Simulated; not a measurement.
Ge2Mo:

```xyz
3
Lattice="-1.6601 1.6601 4.0932 1.6601 -1.6601 4.0932 1.6601 1.6601 -4.0932" Properties=species:S:1:pos:R:3 pbc="T T T"
Mo    0.0000    0.0000    0.0000
Ge    0.0000    0.0000    2.7697
Ge    0.0000    0.0000    5.4167
```

The cell comes from a database or a generator and needn't be the stable form of this composition.

Base run:

```yaml
Program: an electronic-structure code
Functional: r2SCAN
Potentials_or_basis: all-electron LAPW, scalar-relativistic
Cutoff: 238 eV (chosen from the basis error)
Basis_error_allowed: 0.002 eV/atom
k_mesh: 11 × 11 × 11
Occupations: fermi-dirac, width 0.05 eV
Spin: no spin polarisation
```

Its results: pressure -0.1 GPa.

Task: The run is repeated on the same cell with these changes: functional from r2SCAN to LDA. What comes out?

Result: Pressure -5.8 GPa.

Time and hardware: of two timed runs behind this (inputs of 3 atoms), the shorter needed 29 s of wall time and the longer 30 s, on 2 threads of Arm Neoverse V2. The hosts were shared with other jobs. The program was a development build.
